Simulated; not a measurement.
# ZrO2: random displacements, part 3 of 3

The task, for ZrO2: see what random moves of the atoms cost.

DFT PBE, scalar-relativistic, plane waves, PAW.

**11. Changing settings: hubbard.sites [{species: Zr, l: d, u_eff: 4.0}], hubbard.double_counting fll**

The COD entry's cell or inner coordinates are ideal or old and differ from later refinements, so a difference from it is no clean test against experiment.

Input file input.yaml:

```yaml
crystal:
  lattice:
    - [4.7234651368, 0.193018253, 0.0920477773]
    - [-0.193018253, -5.2408661216, 0.0565982948]
    - [-0.0920477773, 0.0565982948, -4.7858156152]
  atoms:
    - { symbol: Zr, position: [0.0074459349, 0.0055936327, 0.0010494394] }
    - { symbol: Zr, position: [0.4979031115, 0.4999783986, 0.0094048569] }
    - { symbol: Zr, position: [0.5105016566, 0.0008009818, 0.4992337717] }
    - { symbol: Zr, position: [-0.0005045302, 0.4965949628, 0.502205648] }
    - { symbol: O, position: [0.2412680942, 0.255839239, 0.245110608] }
    - { symbol: O, position: [0.7546782233, 0.7508674605, 0.2463668726] }
    - { symbol: O, position: [0.7560144845, 0.24853857, 0.7476775927] }
    - { symbol: O, position: [0.2432685406, 0.7464103067, 0.7615701143] }
    - { symbol: O, position: [0.7422701679, 0.7440930966, 0.7418409048] }
    - { symbol: O, position: [0.2503029883, 0.2487348479, 0.7534173524] }
    - { symbol: O, position: [0.2581742584, 0.7516242493, 0.2468653483] }
    - { symbol: O, position: [0.73867707, 0.2509242543, 0.245257491] }
basis:
  ecutwfc: 420
kpoints:
  mp_grid: { grid: [6, 6, 6] }
hamiltonian:
  xc: pbe
  hubbard: { sites: [{ species: Zr, l: d, u_eff: 4.0 }], double_counting: fll }
scf:
  occupations: { method: gaussian, width: 0.05 }
output:
  forces: true
  eigenvalues: true
  stress: true
```

The run is started by

```
$ dft run input.yaml --threads 2 --pin off --max-ram 5120MiB --backend cpu --events-out ev --progress --plain --runs-dir out
```

Output:

```text
Warning: RAYON_NUM_THREADS=2 ignored (pool sized by the plan → 2); use --threads N
Zr: projections on atomic orbitals take those of the free atom [Ar 3d10] 4s2 4p6 4d2 5s2, of charge +0.00 (hamiltonian.pseudopotentials.projection_atoms); the dataset's partial waves leave at most 4.4e-6 of an orbital's norm unspanned inside its sphere
O: projections on atomic orbitals take those of the free atom [He] 2s2 2p4, of charge +0.00 (hamiltonian.pseudopotentials.projection_atoms); the dataset's partial waves leave at most 1.9e-8 of an orbital's norm unspanned inside its sphere
Engine: dft, aarch64-unknown-linux-gnu
Pseudopotentials: kind: paw
Pseudopotential: Zr, paw, valence charge 12, recommended cutoff 420 eV (normal), Zr.paw
Pseudopotential: O, paw, valence charge 6, recommended cutoff 420 eV (normal), O.paw
Functional definition: PBE
  parameter kappa = 0.804
  parameter beta = 0.06672455060314922
  exchange = pbe_x(kappa = kappa, mu = beta*pi^2/3)
  correlation = pbe_c(beta = beta)
Crystal: 12 atoms, lattice volume = 118.233 Å³
Basis set: ecut = 420 eV, 2301 PW (Γ), exchange–correlation on 64×72×64 points (8 copies of the dense FFT grid, shifted against one another)
Bands: 60, of which v1, the nominal top of the filled ones, is band 48 counted from 1 (47 counted from 0)
Symmetry: 1 space group operations
Space group: P1 (ITA 1), of the structure as read, at distance tolerance 4.9e-5 Å
k-points: 112 of 216 (time reversal used)
Non-local potential: Zr, projectors of the file, l = 0: 3, l = 1: 2, l = 2: 2, l = 3: 2
Non-local potential: O, projectors of the file, l = 0: 2, l = 1: 2, l = 2: 1
PAW form: soft (Blöchl's): semilocal exchange-correlation on the pseudo side does not see the compensation charge
PAW one-centre angular grid: Zr, 590 points (default); XC on 64 Gauss nodes
PAW one-centre angular grid: O, 110 points (default); XC on 64 Gauss nodes
Initial density: superposition of atomic densities (chi_scale 0.1, normalization cell, long waves of neutral atoms under a Hubbard term (reshape's long-wave potential 0.00 eV rms, cloud 2.41 Å wide))
Initial wavefunctions: pseudopotential atomic-orbital guess
Functional: x = pbe(κ = 0.804, μ = 0.2195149727645171), c = pbe(β = 0.06672455060314922)
SCF iter   1: F=—  HF=-21280.479372 eV  |F-HF|=—  |Δ(HF+E_count)|=         —  Δρ=9.46e-2  dr2=1.05e1  ethr=3.10e-3  ⟨swp⟩=6.7  Hψ=26402  notcnv=0  defer=12
preconditioner: auto → Resta (q_TF=auto, 2.635 Å⁻¹)  ε∞=4.0  [insulator: Δε(μ)=4.172 eV  Ē_g=18.374 eV  σ=0.050 eV  W_gap=1.00  n_scr=30 (ndim 8)  ℏωp=32.0 eV  f_vac=0.000  D(μ)=0.00/eV (n_scr^D=0)  ε∞_Penn≈4.0]
SCF iter   2: F=—  HF=-21278.446403 eV  |F-HF|=—  |Δ(HF+E_count)|=    2.03e0  Δρ=4.24e-2  dr2=1.28e0  ethr=3.10e-3  ⟨swp⟩=2.3  Hψ=12292  notcnv=0  defer=427
SCF iter   3: F=—  HF=-21278.468726 eV  |F-HF|=—  |Δ(HF+E_count)|=   2.23e-2  Δρ=2.07e-2  dr2=4.24e-1  ethr=1.33e-3  ⟨swp⟩=2.0  Hψ=7210  notcnv=0  defer=427
SCF iter   4: F=—  HF=-21278.507209 eV  |F-HF|=—  |Δ(HF+E_count)|=   3.85e-2  Δρ=3.18e-3  dr2=1.14e-2  ethr=4.41e-4  ⟨swp⟩=2.8  Hψ=12127  notcnv=0  defer=427
SCF iter   5: F=—  HF=-21278.517544 eV  |F-HF|=—  |Δ(HF+E_count)|=   1.03e-2  Δρ=1.44e-3  dr2=1.98e-3  ethr=1.19e-5  ⟨swp⟩=2.0  Hψ=10266  notcnv=0  defer=427
SCF iter   6: F=—  HF=-21278.517666 eV  |F-HF|=—  |Δ(HF+E_count)|=   1.22e-4  Δρ=5.98e-4  dr2=3.17e-4  ethr=2.06e-6  ⟨swp⟩=2.0  Hψ=9877  notcnv=0  defer=427
SCF iter   7: F=—  HF=-21278.517785 eV  |F-HF|=—  |Δ(HF+E_count)|=   1.20e-4  Δρ=1.60e-4  dr2=2.16e-5  ethr=3.30e-7  ⟨swp⟩=2.0  Hψ=9069  notcnv=0  defer=427
SCF iter   8: F=—  HF=-21278.517819 eV  |F-HF|=—  |Δ(HF+E_count)|=   3.36e-5  Δρ=4.04e-5  dr2=1.44e-6  ethr=2.25e-8  ⟨swp⟩=2.0  Hψ=10896  notcnv=0  defer=427
SCF iter   9: F=—  HF=-21278.517820 eV  |F-HF|=—  |Δ(HF+E_count)|=   1.44e-6  Δρ=1.50e-5  dr2=1.92e-7  ethr=1.50e-9  ⟨swp⟩=2.0  Hψ=9930  notcnv=0  defer=427
SCF iter  10: F=-21278.517821 eV  HF=-21278.517821 eV  |F-HF|=8.94e-9  |Δ(HF+E_count)|=   9.18e-8  Δρ=2.73e-6  dr2=5.75e-9  ethr=1.04e-10  ⟨swp⟩=12.2  Hψ=28571  notcnv=0
SCF 1 converged in 10 iterations: F = -21278.517821 eV  dr2 = 5.75e-9
SCF converged after 10 iterations
Free energy (F): -21278.517821 eV
Harris-Foulkes:  -21278.517821 eV  (|F-HF|=8.94e-9)
Internal energy: -21278.517821 eV  (E = F + TS)
E sigma→0 (E₀):  -21278.517821 eV
Fermi energy:    16.550375 eV
--- Per-component energies (eV) ---
  E_band       = -49.067940
  E_kinetic    = 2804.909243
  E_local      = -4243.079249  (includes V_loc(G=0)·N_el)
  E_nonlocal   = 684.394307
  E_hartree    = 1425.414887
  E_xc         = -1261.796689
  E_vxc        = -1550.064171  (∫ρ·V_xc dr)
  E_hubbard    = 12.912837  (on-site DFT+U / exact-exchange correction)
  E_vhub       = 9.084677  (the Hubbard potential's part of the band-sum identity)
  E_paw        = -13080.170869  (= ΣΔE_a)
  E_vpaw       = -605.163395  (= ΣTr[D̂ρ^β])
  E_aug_tail   = 0.020571  (compensation charges beyond the density's cutoff)
  E_ewald      = -7621.122859
  E_smearing   = -0.000000  (= −TS)
  E_closure    = 0.000000  (closes the sum)
  Σ components = -21278.517821   (vs F -21278.517821, Δ=0.00e0)
--- Forces (eV/Å), atoms counted from 1 ---
  atom   1  Zr    -0.92313935     1.52570350     0.77336327
  atom   2  Zr     0.08070142    -0.69552837     1.11928136
  atom   3  Zr    -0.92928173     0.90914376    -0.40920922
  atom   4  Zr     0.22122628    -0.89897791    -0.10874758
  atom   5  O      0.54101915    -0.42665537    -2.07230813
  atom   6  O      0.95634991    -0.71693404    -1.06540237
  atom   7  O      0.25280879    -0.56550144    -1.24722267
  atom   8  O      0.48714030    -0.81107883     0.08572854
  atom   9  O     -0.21370653     0.05203940     0.53773645
  atom  10  O      0.28053755     0.57410461     1.79752263
  atom  11  O     -0.78516655     0.40583789    -0.07177840
  atom  12  O      0.03152115     0.64784240     0.66103135
  max |Σ_I F_I| component: 1.04e-5 eV/Å
--- Stress (GPa, compression-positive) ---
       66.559543     -12.688616      -7.004978
      -12.688616      15.667932       5.048199
       -7.004978       5.048199      60.596375
  P = ⅓ Tr σ = 47.6080 GPa (476.080 kbar)
--- Band table (eV; the first three rows and the last of 112) ---
  k-point 0: bands = ["-33.9265", "-33.8357", "-33.7864", "-33.6906", "-12.9104", "-12.8449", "-12.8145", "-12.0759", "-12.0704", "-11.9372", "-11.9085", "-11.8880", "-11.8696", "-11.7280", "-11.6953", "-11.6691", "-4.4402", "-2.9421", "-2.8245", "-2.3209", "-1.7914", "-1.5222", "-1.4589", "-1.2339", "7.9457", "7.9639", "8.1141", "8.5701", "8.6998", "8.8136", "10.4837", "10.6575", "10.8081", "11.1468", "11.3156", "11.4715", "11.6319", "11.7761", "12.8717", "12.9591", "13.3645", "13.5205", "13.7206", "13.8453", "14.1754", "14.4023", "14.7605", "14.9346", "18.1662", "18.7966", "18.9097", "19.1296", "19.5449", "20.1696", "20.7185", "20.9878", "21.0844", "21.6624", "21.6763", "21.8563"]
  k-point 1: bands = ["-33.9207", "-33.8374", "-33.7914", "-33.6935", "-12.8550", "-12.7920", "-12.7560", "-12.0680", "-12.0484", "-11.9874", "-11.9464", "-11.9132", "-11.8737", "-11.8062", "-11.7181", "-11.6869", "-4.2549", "-2.8732", "-2.7468", "-2.3072", "-1.7978", "-1.7329", "-1.4755", "-1.3577", "8.1037", "8.2854", "8.3014", "8.6561", "8.9007", "9.0304", "10.1634", "10.6220", "10.7695", "10.9998", "11.1027", "11.2006", "11.8463", "12.1347", "12.7097", "13.0034", "13.1724", "13.3242", "13.5603", "13.8069", "14.0016", "14.2039", "14.4430", "14.8629", "18.3401", "18.9409", "19.0682", "19.3071", "19.6987", "20.2452", "20.6573", "20.8609", "20.9348", "21.5568", "22.0664", "22.1682"]
  k-point 2: bands = ["-33.9064", "-33.8404", "-33.8039", "-33.6997", "-12.7171", "-12.6626", "-12.5899", "-12.1338", "-12.0897", "-12.0567", "-12.0380", "-11.9829", "-11.9156", "-11.8482", "-11.7784", "-11.7187", "-3.7544", "-2.7001", "-2.5737", "-2.3325", "-2.2231", "-1.8137", "-1.6395", "-1.5320", "8.5486", "8.8024", "8.8283", "9.1992", "9.2373", "9.6310", "9.9386", "10.0465", "10.3773", "10.4161", "11.1324", "11.4639", "11.9776", "12.0941", "12.4700", "12.5552", "12.7167", "12.8862", "13.0399", "13.1524", "13.9933", "14.2505", "14.5151", "14.7006", "18.7883", "19.2774", "19.4566", "19.7480", "19.8812", "20.3173", "20.4095", "20.5075", "20.7269", "21.2542", "22.1859", "22.5120"]
  k-point 111: bands = ["-33.8693", "-33.8357", "-33.7894", "-33.6902", "-12.8971", "-12.7786", "-12.7261", "-12.6664", "-11.8947", "-11.8790", "-11.8515", "-11.8082", "-11.7735", "-11.7679", "-11.7217", "-11.7128", "-3.2652", "-3.1692", "-3.1598", "-3.0976", "-1.6717", "-1.6416", "-1.4829", "-1.3328", "9.4778", "9.5168", "9.6090", "9.6681", "9.9869", "10.0799", "10.1187", "10.2258", "11.3860", "11.4157", "11.5411", "11.6352", "11.6724", "11.7104", "11.7984", "11.8793", "12.4112", "12.4586", "12.5209", "12.5494", "12.7198", "12.9134", "12.9181", "12.9745", "19.1723", "19.4631", "19.5539", "19.5908", "19.7078", "19.8485", "20.1483", "20.1675", "21.1482", "21.2449", "21.6062", "22.0463"]
Occupation matrices written to <dir>
```

Wall time 57 s (2 threads of Arm Neoverse V2, shared host); peak memory 1.2 GiB.

| run | ending | energy change | pressure (GPa) | gap (eV) | force (eV/Å) | cycles | time |
| --- | --- | --- | --- | --- | --- | --- | --- |
| step 10 | converged | 0 | 41.3 | 2.41 | 2.04 | 7 | 36 s |
| variant | converged | +1.11 eV/atom (Hubbard term changed: no physical gain or loss) | 47.6 | 3.23 | 2.18 | 10 | 57 s |

Changing the Hubbard U and double counting of the Hubbard term moves the energy by +1.11 eV/atom, and the pressure goes from 41.3 to 47.6 GPa, the gap on the mesh goes from 2.41 to 3.23 eV and the largest force goes from 2.04 to 2.18 eV/Å. The U term adds an energy of its own, so the shift says nothing about which run is better. Cost: 10 SCF cycles against 7, 57 s against 36 s.

**12. Results of the scan**

All points in order; energies are free energies above the reference cell:

| rms move (Å) | ΔE (meV/atom) | largest force (eV/Å) | shortest distance (Å) | pressure (GPa) | gap on the mesh (eV) |
| --- | --- | --- | --- | --- | --- |
| 0.000 | 0.0 | 0.00 | 2.21 | 0.0 | 3.32 |
| 0.049 | 285.3 | 2.04 | 1.98 | 41.3 | 2.41 |
| 0.104 | 55.3 | 3.23 | 1.97 | 3.1 | 3.21 |
| 0.156 | 308.7 | 5.78 | 1.86 | 9.6 | 1.42 |
| 0.263 | 526.3 | 10.97 | 1.75 | 30.6 | 1.60 |
| 0.360 | 1524.7 | 20.09 | 1.61 | 79.1 | 1.17 |

**13. Outcome**

This closing draws on all 3 parts.

| quantity | value |
| --- | --- |
| costliest cell | 1524.7 meV/atom at an rms move of 0.360 Å |
| step 5, run with lower_state_search standard (against step 4) | 0.0 meV/atom |
| step 8, run with scf.algorithm direct_min (against step 7) | 0.0 meV/atom |
| step 11, run with hubbard.sites [{species: Zr, l: d, u_eff: 4.0}], hubbard.double_counting fll (against step 10) | +1.11 eV/atom; the pressure goes from 41.3 to 47.6 GPa; the gap on the mesh goes from 2.41 to 3.23 eV |

**Reading.** The cost runs from 55.3 to 1524.7 meV/atom. Energy over the square of the rms move lies between 5.1 and 116.9 eV/Å² per atom; a harmonic solid under isotropic random moves would keep it roughly constant, while strain and close contacts change it. The gap on the mesh stays between 1.17 and 3.32 eV. Where forces pass 15 eV/Å atoms stand far too close, the PAW spheres overlap strongly and those numbers are rough.
